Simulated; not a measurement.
# WO₃: how the free axis answers a strain

WO₃, Pm-3m, a = 3.827 Å. This ideal cubic frame isn't the form found at ambient conditions: the real crystal tilts its octahedra, which makes it much softer and changes the gap. The program: PBE+U, PAW, 420 eV, Γ-centred 8×8×8 mesh on 4 atoms, Gaussian smearing 0.02 eV; U_eff W 6.20 eV; no spin polarisation. Series: uniaxial strain along a, with b, c and atoms relaxed; x is the strain in per cent. y is the change of c in per cent of 3.827 Å.

| x (%) | y (%) |
| --- | --- |
| -6.0 | ? |
| -4.0 | 0.29 |
| -2.0 | 0.14 |
| 0.0 | 0.00 |
| 2.0 | -0.13 |
| 4.0 | -0.25 |
| 6.0 | -0.36 |

Question: Fit y = c1 x + c2 x² to the other rows, say what c1 measures, and predict the missing y.

Answer: Least squares on the rows shown. y = −0.06750 x + 0.001250 x². So −c1 = 0.068 is Poisson's ratio for this pair of axes. At x = -6.0 the fit asked for gives 0.45 %. The run gave 0.45 %, the same to the digits shown.

Spin–orbit coupling is left out, which can shift energies with elements as heavy as these.

Run times: 13 of the runs behind this (inputs of 4 atoms) needed 4.6 to 25 s of wall time each (median 7.4 s), on one thread of Arm Neoverse V1 or Intel Xeon 6975P-C (Granite Rapids). The hosts were shared, so the times are rough. The program was a development build.
